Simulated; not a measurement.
Crystal: Y.

```
Y
1.0
     3.64740    0.00000    0.00000
    -1.82370    3.15874    0.00000
     0.00000    0.00000    5.73060
Y
2
Direct
  0.66667 0.33333 0.75000
  0.33333 0.66667 0.25000
```

Base run:

```yaml
Program: an electronic-structure code
Functional: r2SCAN
Potentials_or_basis: all-electron LAPW, scalar-relativistic
Cutoff: 133 eV (chosen from the basis error)
Basis_error_allowed: 0.001 eV/atom
k_mesh: 8 × 8 × 5
Occupations: fermi-dirac, width 0.05 eV
Spin: no spin polarisation
```

Its results: pressure 0.7 GPa.

Task: The run is repeated on the same cell with these changes: functional from r2SCAN to LDA. What comes out?

Result: Pressure -3.8 GPa.

Timing: of two timed runs behind this (inputs of 2 atoms), the shorter needed 7.2 s of wall time and the longer 9 s, on one thread of Arm Neoverse V2. The hosts were shared with other jobs. The program was a development build.
